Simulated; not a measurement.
The system is HfPbO3.

```xyz
5
Lattice="4.1555 0.0000 0.0000 0.0000 4.1555 0.0000 0.0000 0.0000 4.1555" Properties=species:S:1:pos:R:3 pbc="T T T"
Pb    0.0000    0.0000    0.0000
Hf    2.0777    2.0777    2.0777
O     2.0777    2.0777    0.0000
O     2.0777    0.0000    2.0777
O     0.0000    2.0777    2.0777
```

The cell comes from a database or a generator and needn't be the stable form of this composition.

Base run:

```yaml
Program: an electronic-structure code
Functional: PBEsol
Potentials_or_basis: built-in PAW
Cutoff: "420 eV (not typed: the program's choice for these potentials)"
k_mesh: 7 × 7 × 7
Occupations: fermi-dirac, width 0.05 eV
Spin: no spin polarisation
Hubbard_terms: Hf d U = 1 eV
```

Its results: band gap on the k mesh 2.60 eV, indirect (least direct gap 2.73 eV); pressure -3.9 GPa.

**Question.** The run is repeated on the same cell with these changes: hubbard terms from Hf d U = 1 eV to none; hubbard projectors from ortho-atomic (the default) to none. What comes out?

**Answer.** Band gap on the k mesh 2.62 eV, indirect (least direct gap 2.74 eV); pressure -4.4 GPa.

Caveats: odd divisions of the mesh miss points on the zone boundary, where band edges often lie, so the gap on the mesh can be too wide; spin-orbit coupling is left out, which as a rule narrows the gap of such compounds by several tenths of an eV; the PAW data sets come from PBE, with cores solved anew for the run's functional, which leaves a small shift of forces and pressure.

A k mesh can miss the band edges.

Timing: of two timed runs behind this (inputs of 5 atoms), the shorter needed 5.6 s of wall time and the longer 7.3 s, on 2 threads of Arm Neoverse V2. Launch command: `dft run input.yaml --threads 2 --pin off --max-ram 5632MiB --backend cpu --events-out ev --progress --plain --runs-dir out`. The hosts were shared with other jobs. The program was a development build.
